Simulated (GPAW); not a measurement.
# SbAs (R3m) in GPAW: a series of runs

Runs on SbAs. Level: PBE. Tasks: relaxation of the atoms, relaxation of cell and atoms.

Program: GPAW 26.7.0. These are calculated values, not measurements. Logs are shortened: lines on timing, memory, paths and dates and some standing lists are left out, and cuts for length are marked. The log counts tension as positive stress, the text compression.

## 1. The structure

Symmetry: R3m, No. 160, trigonal system. The conventional cell has a = 4.065 Å, b = 4.065 Å, c = 11.150 Å, α = 90.00°, β = 90.00°, γ = 120.00°. Sb (site symmetry 3m) has 3 As at 2.73 Å as nearest neighbours. As (site symmetry 3m) is surrounded by 3 Sb at 2.73 Å.

The cell is a database's computed one.

## 2. Relaxation of the atoms, PBE (strain = -0.02)

Input file run.py:

```python
from ase.io import read, write
from ase.optimize import BFGS
from gpaw import GPAW, PW

atoms = read('POSCAR')

calc = GPAW(mode=PW(600),
            xc='PBE',
            kpts={'size': (8, 8, 8), 'gamma': True},
            occupations={'name': 'fermi-dirac', 'width': 0.05},
            nbands=19,
            convergence={'density': 1e-05, 'forces': 0.0001},
            maxiter=150,
            txt='gpaw.txt')
atoms.calc = calc
opt = BFGS(atoms, trajectory='relax.traj', logfile='-')
done = opt.run(fmax=0.02, steps=60)
calc.write('gs.gpw')
write('result.traj', atoms)
print('Converged:', done)
print('Cell:', atoms.cell.cellpar().round(4))
print('Volume:', round(atoms.get_volume(), 4))
print(atoms.get_scaled_positions().round(5))
```

Input file POSCAR:

```
SbAs
1.0
    1.9920598395      1.1501162846      3.7165943000
   -1.9920598395      1.1501162846      3.7165943000
    0.0000000000     -2.3002325691      3.7165943000
Sb As
1 1
Direct
    0.7709015900      0.7709015900      0.7709015900
    0.2291004100      0.2291004100      0.2291004100
```

Potentials or basis: GPAW PAW data sets (gpaw-data 1.2.1), pw.

On the command line:

```bash
$ OMP_NUM_THREADS=1 python run.py
```

gpaw.txt:

```text
__  _  _
 | _ |_)|_||  |
 |__||  | ||/\| - 26.7.0

Input parameters:
  mode=PW(ecut=600.0),
  convergence={'density': 1e-05, 'forces': 0.0001},
  kpts=MonkhorstPack(size=(8, 8, 8), gamma=True),
  maxiter=150,
  nbands=19,
  occupations=Occupations(name='fermi-dirac', width=0.05),
  xc=XC(name='PBE')

Diagonalizing LCAO Hamiltonian
Converting LCAO to pw mode

       Sb

       As

Atoms  # Å, Bohr magnetons
|   | symbol |         x |        y |        z |    initial magnetic moments |
|---|--------|-----------|----------|----------|-----------------------------|
| 0 |     Sb |  0.000000 | 0.000000 | 8.595385 | ( 0.0000,  0.0000,  0.0000) |
| 1 |     As | -0.000000 | 0.000000 | 2.554420 | ( 0.0000,  0.0000,  0.0000) |

Unit cell  # Å
| periodic |         x |         y |        z |  lengths |    angles |
|----------|-----------|-----------|----------|----------|-----------|
|      yes |  1.992060 |  1.150116 | 3.716594 | 4.370829 | 54.228013 |
|      yes | -1.992060 |  1.150116 | 3.716594 | 4.370829 | 54.228013 |
|      yes |  0.000000 | -2.300233 | 3.716594 | 4.370829 | 54.228013 |

Number of symmetries: 6
Symmetry operations  # r_c * U_cc + t_c -> r_c
|   | kind |            matrix            |
|---|------|------------------------------|
| 0 |  E   |  1, 0, 0,  0, 1, 0,  0, 0, 1 |
| 1 |  σ   |  1, 0, 0,  0, 0, 1,  0, 1, 0 |
| 2 |  σ   |  0, 1, 0,  1, 0, 0,  0, 0, 1 |
| 3 |  C3  |  0, 1, 0,  0, 0, 1,  1, 0, 0 |
| 4 |  C3  |  0, 0, 1,  1, 0, 0,  0, 1, 0 |
| 5 |  σ   |  0, 0, 1,  0, 1, 0,  1, 0, 0 |

BZ-sampling:
  Number of BZ points: 512
  Number of IBZ points: 65

  Monkhorst-Pack size: [8, 8, 8]
  Monkhorst-Pack shift: [0.0625, 0.0625, 0.0625]

K-points  # in reciprocal-cell coordinates
|     |                                coordinates |     weight |
|-----|--------------------------------------------|------------|
|   0 | (  0.00000000,   0.00000000,   0.00000000) | 0.00195312 |
|   1 | (  0.12500000,   0.00000000,  -0.12500000) | 0.01171875 |
|   2 | (  0.12500000,   0.00000000,   0.00000000) | 0.01171875 |
|   3 | (  0.12500000,   0.12500000,  -0.12500000) | 0.01171875 |
|   4 | (  0.12500000,   0.12500000,   0.00000000) | 0.01171875 |
|   5 | (  0.12500000,   0.12500000,   0.12500000) | 0.00390625 |
|   6 | (  0.25000000,  -0.12500000,  -0.12500000) | 0.01171875 |
|   7 | (  0.25000000,   0.00000000,  -0.25000000) | 0.01171875 |
|   8 | (  0.25000000,   0.00000000,  -0.12500000) | 0.02343750 |
|   9 | (  0.25000000,   0.00000000,   0.00000000) | 0.01171875 |
| ... |                                            |            |
|  64 | (  0.50000000,   0.50000000,   0.50000000) | 0.00195312 |

Plane wave coefficients: 1720
Cutoff: 600.0 eV

Spin-components: 1 (collinear spins)
Bands:           19
Projectors:      11
Spin-degeneracy: 2
Datatype:        complex128

Parallelization:
  kpt:    1
  domain: 1
  band:   1

Density:
  Valence electrons: 20.0
  Components: 1
  Grid points: [25 25 25]
  Charge: 0.0  # |e|

Potential:
  Grid points: [25 25 25]

species:
  Sb:
    name:    Antimony
    Z:       51.0
    valence: 15
    core:    36
    charge:  0.0  # [|e|]
    compensation charges:
      type: gauss
      rc: 0.36  # [Å]
      lmax: 2
    cutoffs:
      filter: 2.23  # [Å]
      core: 2.23  # [Å]
    projectors
    | kind |    occ | energy [eV] | rcut [Å] |
    |------|--------|-------------|----------|
    |   5s |  2.000 |     -12.815 |    1.154 |
    |   5p |  3.000 |      -4.830 |    1.233 |
    |   4d | 10.000 |     -33.514 |    1.196 |
    |    s |        |      14.396 |    1.154 |
    |    p |        |      22.381 |    1.233 |
    |    d |        |      -6.303 |    1.196 |

    Using partial waves for Sb as LCAO basis

  As:
    name:    Arsenic
    Z:       33.0
    valence: 5
    core:    28
    charge:  0.0  # [|e|]
    compensation charges:
      type: gauss
      rc: 0.33  # [Å]
      lmax: 2
    cutoffs:
      filter: 1.87  # [Å]
      core: 2.96  # [Å]
    projectors
    | kind |    occ | energy [eV] | rcut [Å] |
    |------|--------|-------------|----------|
    |   4s |  2.000 |     -14.487 |    1.058 |
    |   4p |  3.000 |      -5.196 |    1.058 |
    |    s |        |      12.725 |    1.058 |
    |    p |        |      22.016 |    1.058 |
    |    d |        |       0.000 |    1.058 |

    Using partial waves for As as LCAO basis

Reference energy: -237784.531848  # eV

eigensolver:
  PPCG
  Converge bands: occupied
  niter=2

density mixing:
  MSR1-Mixer
  Pratt-step length: 0.05
  Maximum mixing coefficient: 0.75
  Old densities: 10
  SVD Regularization: 0.005
  Good broyden scale: 1.0
  Trust region scale: 1.0
  Backstep threshold: 4.0
  History deletion threshold: 6.0
  Fourier metric: weight=20.0, sigma=0.015

occupation numbers:
  Fermi-Dirac:
    width: 0.0500  # eV

poisson solver:
  ecut: 4800.0  # eV

xc functional:
  name: PBE with 2 nearest neighbor stencil

convergence criteria:
[... 92 lines left out ...]
Maximum error relative to the maximum force is below inf
- Maximum [total energy] change in last 3 cyles: 0.0005 eV / valence electron
- Maximum integral of absolute [eigenst]ate change: 4e-08 eV^2 / valence electron
maximum number of iterations: 150

SCF iterations
|iter     | |      energy | eigst |  dens |force |
|---------|-|-------------|-------|-------|------|
|iter:   1| |   -9.071212c| -3.22 |       |      |
|iter:   2| |   -9.071185c| -5.46 | -2.96 |      |
|iter:   3| |   -9.071065c| -4.86 | -3.00 |      |
|iter:   4| |   -9.071064c| -5.65 | -3.54 |      |
|iter:   5| |   -9.071063c| -7.13 | -4.05 |      |
|iter:   6| |   -9.071063c| -7.54c| -4.74 |      |
|iter:   7| |   -9.071063c| -8.47c| -5.14c|-1.10 |
|iter:   8| |   -9.071063c| -8.76c| -5.42c|-3.56 |
|iter:   9| |   -9.071063c| -9.37c| -6.25c|-4.32c|

Converged in 9 steps
Energy contributions relative to reference atoms: (reference = -237784.531848)

Energy contributions:
  Kinetic:          12.427237
  Coulomb:         -12.387001
  Zero:              0.154704
  External:          0.000000
  Xc:               -9.264862
  Entropy:          -0.002281
  Spinorbit:         0.000000
  ----------------------------
  Free energy:      -9.072203
  Extrapolated:     -9.071063

dipole moment: (-0.000000, 0.000000, 3.369711)  # |e|*Ang

Fermi level: 7.251
Eigenvalues  # (at kpt = [0.000, 0.000, 0.000])
| band index |      eig [eV] | occ [0-2] |
|------------|---------------|-----------|
|          0 |       -22.385 |     2.000 |
|        ... |               |           |
|          2 |       -22.353 |     2.000 |
|          3 |       -22.353 |     2.000 |
|          4 |       -22.346 |     2.000 |
|          5 |        -6.809 |     2.000 |
|          6 |         1.718 |     2.000 |
|          7 |         4.555 |     2.000 |
|          8 |         5.304 |     2.000 |
|          9 |         5.304 |     2.000 |
|         10 |         9.034 |     0.000 |
|         11 |        10.039 |     0.000 |
|         12 |        10.039 |     0.000 |
|         13 |        13.266 |     0.000 |
|         14 |        13.266 |     0.000 |
|         15 |        13.391 |     0.000 |
|         16 |        14.766 |     0.000 |
|         17 |        15.121 |     0.000 |
|         18 |        15.121 |     0.000 |

No gap
No difference between direct/indirect transitions

Forces  # eV/Ang
|       x |        y |        z |
|---------|----------|----------|
| 0.00000 | -0.00000 | -0.32749 |  # Sb   0
| 0.00000 |  0.00000 |  0.32752 |  # As   1

       Sb

       As

Atoms  # Å, Bohr magnetons
|   | symbol |         x |        y |        z |    initial magnetic moments |
|---|--------|-----------|----------|----------|-----------------------------|
| 0 |     Sb |  0.000000 | 0.000000 | 8.565720 | ( 0.0000,  0.0000,  0.0000) |
| 1 |     As | -0.000000 | 0.000000 | 2.584087 | ( 0.0000,  0.0000,  0.0000) |

Unit cell  # Å
| periodic |         x |         y |        z |  lengths |    angles |
|----------|-----------|-----------|----------|----------|-----------|
|      yes |  1.992060 |  1.150116 | 3.716594 | 4.370829 | 54.228013 |
|      yes | -1.992060 |  1.150116 | 3.716594 | 4.370829 | 54.228013 |
|      yes |  0.000000 | -2.300233 | 3.716594 | 4.370829 | 54.228013 |

convergence criteria:
- Maximum integral of absolute [dens]ity change: 1e-05 electrons / valence electron
- Maximum change in the atomic [forces] across last 2 cycles: 0.0001 eV/Ang OR
Maximum error relative to the maximum force is below inf
- Maximum [total energy] change in last 3 cyles: 0.0005 eV / valence electron
- Maximum integral of absolute [eigenst]ate change: 4e-08 eV^2 / valence electron
maximum number of iterations: 150

SCF iterations
|iter     | |      energy | eigst |  dens |force |
|---------|-|-------------|-------|-------|------|
|iter:   1| |   -9.081678 | -2.02 |       |      |
|iter:   2| |   -9.081170 | -4.23 | -2.34 |      |
|iter:   3| |   -9.078967c| -3.74 | -2.38 |      |
|iter:   4| |   -9.078870c| -4.39 | -2.89 |      |
|iter:   5| |   -9.078865c| -5.95 | -3.43 |      |
|iter:   6| |   -9.078864c| -6.85 | -3.98 |      |
|iter:   7| |   -9.078864c| -8.27c| -4.53 |      |
|iter:   8| |   -9.078864c| -7.58c| -4.82 |      |
|iter:   9| |   -9.078864c| -8.75c| -5.51c|-0.50 |
|iter:  10| |   -9.078864c| -9.09c| -6.26c|-4.92c|

Converged in 10 steps
Energy contributions relative to reference atoms: (reference = -237784.531848)

Energy contributions:
  Kinetic:          10.966462
  Coulomb:         -11.142151
  Zero:              0.155846
  External:          0.000000
  Xc:               -9.057680
  Entropy:          -0.002681
  Spinorbit:         0.000000
  ----------------------------
  Free energy:      -9.080204
  Extrapolated:     -9.078864

dipole moment: (-0.000000, 0.000000, 3.335411)  # |e|*Ang

Fermi level: 7.154
Eigenvalues  # (at kpt = [0.000, 0.000, 0.000])
| band index |      eig [eV] | occ [0-2] |
|------------|---------------|-----------|
|          0 |       -22.392 |     2.000 |
|        ... |               |           |
|          2 |       -22.364 |     2.000 |
|          3 |       -22.364 |     2.000 |
|          4 |       -22.359 |     2.000 |
|          5 |        -6.750 |     2.000 |
|          6 |         1.667 |     2.000 |
|          7 |         4.450 |     2.000 |
|          8 |         5.380 |     2.000 |
|          9 |         5.380 |     2.000 |
|         10 |         9.251 |     0.000 |
|         11 |        10.086 |     0.000 |
|         12 |        10.086 |     0.000 |
|         13 |        13.154 |     0.000 |
|         14 |        13.197 |     0.000 |
|         15 |        13.197 |     0.000 |
|         16 |        14.813 |     0.000 |
|         17 |        15.044 |     0.000 |
|         18 |        15.044 |     0.000 |

No gap
No difference between direct/indirect transitions

Forces  # eV/Ang
|       x |        y |        z |
|---------|----------|----------|
| 0.00000 | -0.00000 | -0.01306 |  # Sb   0
| 0.00000 |  0.00000 |  0.01311 |  # As   1

# Writing to gs.gpw (mode='')
```

Wall time 79 s (1 thread of Arm Neoverse V2, shared host); peak memory 0.2 GiB.

What came out:

```
Free energy                  : -9.0802 eV
Energy gained by relaxing    : 6.0 meV/atom
Ionic steps                  : 3
Largest force after relaxing : 0.013 eV/Å
Band gap on the k mesh       : none (metal or under the smearing width)
```

Forces on the atoms (eV/Å):
```
Sb   0.000  0.000 -0.013
As   0.000  0.000  0.013
```

Step by step:
| step | energy change (eV) | largest force (eV/Å) |
| --- | --- | --- |
| 1 | 0.0000 | 0.4075 |
| 2 | -0.0043 | 0.3275 |
| 3 | -0.0121 | 0.0131 |

Final structure:
```cif
data_structure
_symmetry_space_group_name_H-M 'P 1'
_symmetry_Int_Tables_number 1
_cell_length_a 4.3708
_cell_length_b 4.3708
_cell_length_c 4.3708
_cell_angle_alpha 54.228
_cell_angle_beta 54.228
_cell_angle_gamma 54.228
_cell_volume 51.09
loop_
_atom_site_label
_atom_site_type_symbol
_atom_site_fract_x
_atom_site_fract_y
_atom_site_fract_z
_atom_site_occupancy
Sb1 Sb 0.76824 0.76824 0.76824 1
As1 As 0.23176 0.23176 0.23176 1
```

Caveat: the density grid can change from cell to cell, which puts small steps into energies and stress; the real-space grid changes only in steps as the cell moves. Spin-orbit coupling is left out, which matters for the levels of Sb.

## 3. Relaxation of cell and atoms, PBE, target pressure 20 GPa, at which the enthalpy is minimised

run.py: that of step 2 with these lines changed.

```diff
@@ -1,6 +1,8 @@
+from ase.filters import FrechetCellFilter
 from ase.io import read, write
 from ase.optimize import BFGS
+from ase.units import GPa
 from gpaw import GPAW, PW
 
-atoms = read('POSCAR')
+atoms = read('SbAs.xyz')
 
@@ -15,3 +17,3 @@
 atoms.calc = calc
-opt = BFGS(atoms, trajectory='relax.traj', logfile='-')
+opt = BFGS(FrechetCellFilter(atoms, scalar_pressure=20 * GPa), trajectory='relax.traj', logfile='-')
 done = opt.run(fmax=0.02, steps=60)
```

Input file SbAs.xyz:

```xyz
2
Lattice="2.0327141219 1.1735880455 3.7165943000 -2.0327141219 1.1735880455 3.7165943000 0.0000000000 -2.3471760909 3.7165943000" Properties=species:S:1:pos:R:3 pbc="T T T"
Sb     0.0000000000      0.0000000001      8.5953853658
As     0.0000000000      0.0000000000      2.5544198338
```

Potentials or basis: GPAW PAW data sets (gpaw-data 1.2.1), pw.

On the command line:

```bash
$ OMP_NUM_THREADS=1 python run.py
```

Wall time 8.6 min (1 thread of Arm Neoverse N1, shared host); peak memory 0.34 GiB.

The run converged. Its results:

- Free energy: -8.5060 eV
- Relaxed volume: 20.51 Å³/atom
- Relaxed cell: a = 3.959 Å, b = 3.959 Å, c = 3.959 Å, α = 57.18°, β = 57.18°, γ = 57.18°
- Space group after relaxing (to 0.05 Å): R3m (No. 160)
- Energy change on relaxing (the enthalpy is what falls): +301.4 meV/atom
- Ionic steps: 9
- Pressure after relaxing: 20.0 GPa
- Largest force after relaxing: 0.014 eV/Å
- Band gap on the k mesh: none (metal or under the smearing width)

Forces on the atoms (eV/Å):
```
Sb   0.000  0.000 -0.014
As   0.000  0.000  0.014
```

Step by step:
| step | energy change (eV) | largest force (eV/Å) | pressure (GPa) | volume (Å³) |
| --- | --- | --- | --- | --- |
| 1 | 0.0000 | 0.1611 | 0.98 | 53.20 |
| 2 | 0.0696 | 0.5861 | 5.79 | 49.72 |
| 3 | 0.6733 | 1.5870 | 23.98 | 41.89 |
| 4 | 0.5627 | 1.1895 | 21.31 | 42.34 |
| 5 | 0.5235 | 0.3661 | 19.52 | 41.87 |
| 6 | 0.5772 | 0.1699 | 20.15 | 41.28 |
| 7 | 0.6080 | 0.0660 | 20.52 | 40.99 |
| 8 | 0.6047 | 0.0324 | 20.24 | 41.01 |
| 9 | 0.6027 | 0.0137 | 20.05 | 41.03 |

Final structure:
```
CELL_PARAMETERS angstrom
1.89455 1.09382 3.29968
-1.89455 1.09382 3.29968
0.00000 -2.18764 3.29968
ATOMIC_POSITIONS crystal
Sb 0.75280 0.75280 0.75280
As 0.24720 0.24720 0.24720
```

Levels at points of the mesh, in eV from the Fermi level:
```tsv
k point	band 8	band 9	band 10	band 11	band 12	band 13
(0.00, 0.00, 0.00)	-2.90	-1.92	-1.92	4.20	4.22	4.22
(0.50, 0.00, 0.00)	-1.78	-1.41	-0.97	-0.39	-0.09	1.03
(0.50, 0.50, 0.00)	-7.57	-5.18	-4.54	1.52	6.78	6.96
(0.50, 0.50, 0.50)	-1.10	-1.10	-0.05	-0.05	0.46	1.81
```

Caveat: the real-space grid changes only in steps as the cell moves; the volume moved by over 15 % at a fixed basis, so the end points are rough. Spin-orbit coupling is left out, which matters for the levels of Sb.

## 4. Relaxation of cell and atoms, PBE, target pressure 30 GPa, at which the enthalpy is minimised

run.py: that of step 3 with these lines changed.

```diff
@@ -1,3 +1,4 @@
+from ase import Atoms
 from ase.filters import FrechetCellFilter
-from ase.io import read, write
+from ase.io import write
 from ase.optimize import BFGS
@@ -6,3 +7,9 @@
 
-atoms = read('SbAs.xyz')
+atoms = Atoms(['Sb', 'As'],
+              cell=[[2.0327141219, 1.1735880455, 3.7165943],
+                    [-2.0327141219, 1.1735880455, 3.7165943],
+                    [0.0, -2.3471760909, 3.7165943]],
+              scaled_positions=[[0.77090159, 0.77090159, 0.77090159],
+                                [0.22910041, 0.22910041, 0.22910041]],
+              pbc=True)
 
@@ -17,3 +24,3 @@
 atoms.calc = calc
-opt = BFGS(FrechetCellFilter(atoms, scalar_pressure=20 * GPa), trajectory='relax.traj', logfile='-')
+opt = BFGS(FrechetCellFilter(atoms, scalar_pressure=30 * GPa), trajectory='relax.traj', logfile='-')
 done = opt.run(fmax=0.02, steps=60)
```

On the command line:

```bash
$ OMP_NUM_THREADS=1 python run.py
```

Run time: 9.1 min. Hardware: 1 thread of Arm Neoverse N1, shared host; peak memory 0.37 GiB.

The run converged. Its results:

| Item | Value |
| --- | --- |
| Free energy | -8.1230 eV |
| Relaxed volume | 19.27 Å³/atom |
| Relaxed cell | a = 3.897 Å, b = 3.897 Å, c = 3.897 Å, α = 56.58°, β = 56.58°, γ = 56.58° |
| Space group after relaxing (to 0.05 Å) | R-3m (No. 166) |
| Energy change on relaxing (the enthalpy is what falls) | +492.7 meV/atom |
| Ionic steps | 10 |
| Pressure after relaxing | 30.0 GPa |
| Band gap on the k mesh | none (metal or under the smearing width) |

Stress tensor (GPa, compression positive):
```
29.91  0.00  0.00
 0.00 29.91  0.00
 0.00  0.00 30.14
```

The path:
```csv
step,energy change (eV),largest force (eV/Å),pressure (GPa),volume (Å³)
1,0.0000,0.1611,0.98,53.20
2,0.1494,0.8647,8.93,47.98
3,1.2298,2.2652,36.85,38.80
4,0.9931,1.6290,31.67,39.52
5,0.9078,0.5971,29.01,39.18
6,1.0000,0.2405,30.70,38.50
7,1.0117,0.1047,30.73,38.40
8,0.9988,0.0225,30.33,38.46
9,0.9876,0.0040,30.04,38.52
10,0.9854,0.0015,29.98,38.53
```

Final structure:
```yaml
crystal:
  lattice:
    - [1.84675, 1.06622, 3.26167]
    - [-1.84675, 1.06622, 3.26167]
    - [0.00000, -2.13244, 3.26167]
  atoms:
    - { symbol: Sb, position: [0.75003, 0.75003, 0.75003] }
    - { symbol: As, position: [0.24997, 0.24997, 0.24997] }
```

Levels at points of the mesh, in eV from the Fermi level:
| k point | band 7 | band 8 | band 9 | band 10 | band 11 | band 12 | band 13 | band 14 |
| --- | --- | --- | --- | --- | --- | --- | --- | --- |
| (0.00, 0.00, 0.00) | -3.36 | -3.31 | -2.00 | -2.00 | 4.23 | 4.43 | 4.43 | 4.77 |
| (0.50, 0.00, 0.00) | -11.50 | -2.02 | -1.50 | -1.29 | -0.55 | -0.09 | 1.17 | 9.27 |
| (0.50, 0.50, 0.00) | -8.30 | -7.82 | -5.66 | -4.83 | 1.22 | 7.16 | 7.32 | 9.71 |
| (0.50, 0.50, 0.50) | -12.03 | -1.15 | -1.15 | -0.05 | -0.05 | 0.66 | 2.18 | 9.73 |

Caveat: the real-space grid changes only in steps as the cell moves; the volume moved by over 15 % at a fixed basis, so the end points are rough. The run has no spin-orbit coupling, so splittings on Sb are missing.

## 5. Summary

```csv
task,cell,target pressure,gap on the mesh (eV),pressure (GPa),largest force (eV/Å)
relaxation of the atoms,atoms relaxed from: strain = -0.02,-,none,-,0.01
relaxation of cell and atoms,relaxed to 20 GPa,20 GPa,none,20.0,0.01
relaxation of cell and atoms,relaxed to 30 GPa,30 GPa,none,30.0,-
```

Alike in all rows: level PBE; potentials or basis GPAW PAW data sets (gpaw-data 1.2.1), pw; no spin polarisation; k mesh 8 × 8 × 8; cutoff (eV) 600; smearing fermi-dirac 0.05 eV.

Caveats: the real-space grid changes only in steps as the cell moves; the volume moved by over 15 % at a fixed basis, so the end points are rough (some runs); the density grid can change from cell to cell, which puts small steps into energies and stress (some runs).

Absolute energies hang on the potentials; compare differences alone.
